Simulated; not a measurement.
A plane-wave DFT run (scalar-relativistic PAW potentials unless the input names others): input and command.

```yaml
crystal:
  lattice:
    - [4.6677309699, 0.0, -0.0609403779]
    - [0.0, 4.2930845859, 0.0]
    - [-2.1305499052, 0.0, 8.6321874705]
  atoms:
    - { symbol: Ca, position: [0.4028509568, 0.25, 0.2909164076] }
    - { symbol: Ca, position: [0.5971490432, 0.75, 0.7090835924] }
    - { symbol: Sb, position: [0.7724062678, 0.25, 0.0136965566] }
    - { symbol: Sb, position: [0.2275937322, 0.75, 0.9863034434] }
    - { symbol: Sb, position: [0.0548134143, 0.25, 0.6209617696] }
    - { symbol: Sb, position: [0.9451865857, 0.75, 0.3790382304] }
basis:
  ecutwfc: 420
kpoints:
  mp_grid: { grid: [1, 1, 1] }
hamiltonian:
  xc: pbe
scf:
  occupations: { method: gaussian, width: 0.1 }
  max_iter: 50
output:
  forces: true
  eigenvalues: true
  stress: true
```

```bash
dft run input.yaml --threads 1 --pin off --max-ram 2560MiB --backend cpu --events-out ev --progress --plain --runs-dir out
```

Abridged log:
```
Pseudopotentials: kind: paw
Pseudopotential: Ca, paw, valence charge 10, recommended cutoff 420 eV (normal)
Pseudopotential: Sb, paw, valence charge 15, recommended cutoff 420 eV (normal)
Functional definition: PBE
Crystal: 6 atoms, lattice volume = 172.423 Å³
Basis set: ecut = 420 eV, 3397 PW (Γ), exchange–correlation on 64×60×120 points (8 copies of the dense FFT grid, shifted against one another)
Bands: 48, of which v1, the nominal top of the filled ones, is band 40 counted from 1 (39 counted from 0)
Symmetry: 4 space group operations
Space group: P21/m (ITA 11), of the structure as read, at distance tolerance 5.6e-5 Å
k-points: 1
Initial density: superposition of atomic densities (neutral atoms: chi_scale 0, normalization atom), corrected by the library's trained network
Initial wavefunctions: pseudopotential atomic-orbital guess
Functional: x = pbe(κ = 0.804, μ = 0.21951497), c = pbe(β = 0.06672455)
SCF iter   1: F=—  HF=-29567.783661 eV  |F-HF|=—  |Δ(HF+E_count)|=         —  Δρ=1.77e-2  dr2=1.66e0  ethr=1.77e-3  ⟨swp⟩=14.0  Hψ=262  notcnv=0
SCF iter   2: F=—  HF=-29567.664071 eV  |F-HF|=—  |Δ(HF+E_count)|=   1.20e-1  Δρ=1.06e-2  dr2=8.56e-1  ethr=1.77e-3  ⟨swp⟩=2.0  Hψ=57  notcnv=0  defer=1
SCF iter   3: F=—  HF=-29567.600127 eV  |F-HF|=—  |Δ(HF+E_count)|=   6.39e-2  Δρ=8.05e-3  dr2=3.89e-1  ethr=1.07e-3  ⟨swp⟩=2.0  Hψ=55  notcnv=0  defer=1
SCF iter   4: F=—  HF=-29567.561960 eV  |F-HF|=—  |Δ(HF+E_count)|=   3.82e-2  Δρ=2.56e-3  dr2=4.22e-2  ethr=4.86e-4  ⟨swp⟩=3.0  Hψ=67  notcnv=0  defer=3
SCF iter   5: F=—  HF=-29567.557565 eV  |F-HF|=—  |Δ(HF+E_count)|=   4.40e-3  Δρ=9.18e-4  dr2=4.81e-3  ethr=5.28e-5  ⟨swp⟩=2.0  Hψ=60  notcnv=0  defer=3
SCF iter   6: F=—  HF=-29567.556741 eV  |F-HF|=—  |Δ(HF+E_count)|=   8.24e-4  Δρ=3.11e-4  dr2=3.93e-4  ethr=6.01e-6  ⟨swp⟩=2.0  Hψ=58  notcnv=0  defer=3
SCF iter   7: F=—  HF=-29567.556738 eV  |F-HF|=—  |Δ(HF+E_count)|=   2.67e-6  Δρ=1.08e-4  dr2=3.64e-5  ethr=4.92e-7  ⟨swp⟩=2.0  Hψ=55  notcnv=0  defer=3
SCF iter   8: F=—  HF=-29567.556768 eV  |F-HF|=—  |Δ(HF+E_count)|=   3.04e-5  Δρ=3.35e-5  dr2=3.48e-6  ethr=4.55e-8  ⟨swp⟩=2.0  Hψ=67  notcnv=0  defer=3
SCF iter   9: F=—  HF=-29567.556769 eV  |F-HF|=—  |Δ(HF+E_count)|=   3.87e-7  Δρ=1.12e-5  dr2=4.50e-7  ethr=4.35e-9  ⟨swp⟩=3.0  Hψ=84  notcnv=0  defer=3
SCF iter  10: F=-29567.556769 eV  HF=-29567.556769 eV  |F-HF|=2.80e-8  |Δ(HF+E_count)|=   4.81e-8  Δρ=4.04e-6  dr2=7.39e-8  ethr=1.25e-10  ⟨swp⟩=12.0  Hψ=208  notcnv=0
SCF 1 converged in 10 iterations: F = -29567.556769 eV  dr2 = 7.39e-8
SCF converged after 10 iterations
Free energy (F): -29567.556769 eV
Harris-Foulkes:  -29567.556769 eV  (|F-HF|=2.80e-8)
Internal energy: -29567.443934 eV  (E = F + TS)
E sigma→0 (E₀):  -29567.500351 eV
Entropy (-TS):   -0.112835 eV (-18.806 meV/atom)
Fermi energy:    10.501355 eV
--- Forces (eV/Å), atoms counted from 1 ---
  atom   1  Ca    -0.02220781     0.00000000    -0.39381590
  atom   2  Ca     0.02220781     0.00000000     0.39381590
  atom   3  Sb    -0.66524347     0.00000000    -1.20831684
  atom   4  Sb     0.66524347     0.00000000     1.20831684
  atom   5  Sb    -0.15732375     0.00000000    -2.47307565
  atom   6  Sb     0.15732375     0.00000000     2.47307565
--- Stress (GPa, compression-positive) ---
       10.841813       0.000000      -0.710554
        0.000000       9.677792       0.000000
       -0.710554       0.000000       1.747425
  P = ⅓ Tr σ = 7.4223 GPa (74.223 kbar)
```

Question: Find the fault.

Answer: The fault is one k-point for a small cell (kpoints.mp_grid.grid: [8, 10, 4] → [1, 1, 1], the first being the value of the sound run). Setting it back cures it. The run converged all the same, with an energy at zero smearing 1.3 eV/atom above the reference's, pressure 7.42 GPa, largest force 2.478 eV/Å, no gap on the mesh, so convergence alone doesn't show that an input is right. A reference run on usual settings, whose relaxation ended at this geometry, converged, and the end of its own relaxation has pressure 0.00 GPa, largest force 0.002 eV/Å, no gap on the mesh.

Time: 1.1 s on 1 thread of Arm Neoverse V2, with other jobs on the host, peak memory 0.3 GiB.